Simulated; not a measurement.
Write the native input for the program that does the following.

```yaml
Task: band structure
Functional: LDA
Potentials_or_basis: all-electron LAPW, scalar-relativistic
Cutoff: 277 eV (chosen from the basis error)
Basis_error_allowed: 0.002 eV/atom
k_mesh: 8 × 8 × 4
Occupations: fermi-dirac, width 0.05 eV
Spin: no spin polarisation
```

The system is ZnCdSeS.

```xyz
4
Lattice="4.1075 0.0000 0.0000 -2.0538 3.5572 0.0000 0.0000 0.0000 6.8276" Properties=species:S:1:pos:R:3 pbc="T T T"
Cd    0.0000    0.0000    3.5297
Se    0.0000    2.3715    2.4140
Zn    0.0000    2.3715    6.7560
S     0.0000    0.0000    6.0900
```

The cell comes from a database or a generator and needn't be the stable form of this composition.

One way to write it, as run:

input.yaml

```yaml
crystal:
  lattice:
    - [4.1075228786, 0.0, 0.0]
    - [-2.0537614393, 3.5572191595, 0.0]
    - [0.0, 0.0, 6.827649]
  atoms:
    - { symbol: Cd, position: [0.0, 0.0, 0.51697] }
    - { symbol: Se, position: [0.3333333333, 0.6666666667, 0.353565] }
    - { symbol: Zn, position: [0.3333333333, 0.6666666667, 0.989503] }
    - { symbol: S, position: [0.0, 0.0, 0.891962] }
kpoints:
  mp_grid: { grid: [8, 8, 4] }
  band_path:
    path:
      - [0.0, 0.0, 0.0]
      - [0.5, 0.0, 0.0]
      - [0.3333333333, 0.3333333333, 0.0]
      - [0.0, 0.0, 0.0]
      - [0.0, 0.0, 0.5]
      - [0.5, 0.0, 0.5]
      - [0.3333333333, 0.3333333333, 0.5]
      - [0.0, 0.0, 0.5]
    npoints: 10
scf:
  occupations: { method: fermi_dirac, width: 0.05 }
hamiltonian:
  xc: lda
  pseudopotentials: { kind: all_electron, lapw: { basis_error: 0.002 } }
output:
  forces: true
  stress: true
  eigenvalues: true
```

Potentials or basis: all-electron LAPW, scalar-relativistic.

The run is started by

```console
$ dft run input.yaml --threads 2 --pin off --max-ram 6144MiB --backend cpu --events-out ev --progress --plain --runs-dir out
```

It gave:

```json
{
  "Pressure": "-5.4 GPa",
  "Largest force": "0.095 eV/Å",
  "Band gap on the k mesh": "0.34 eV, direct",
  "Band gap along the path": "0.34 eV, direct"
}
```

Wall time 62 s on 2 threads of Arm Neoverse V1, on a shared host, peak memory 0.54 GiB.
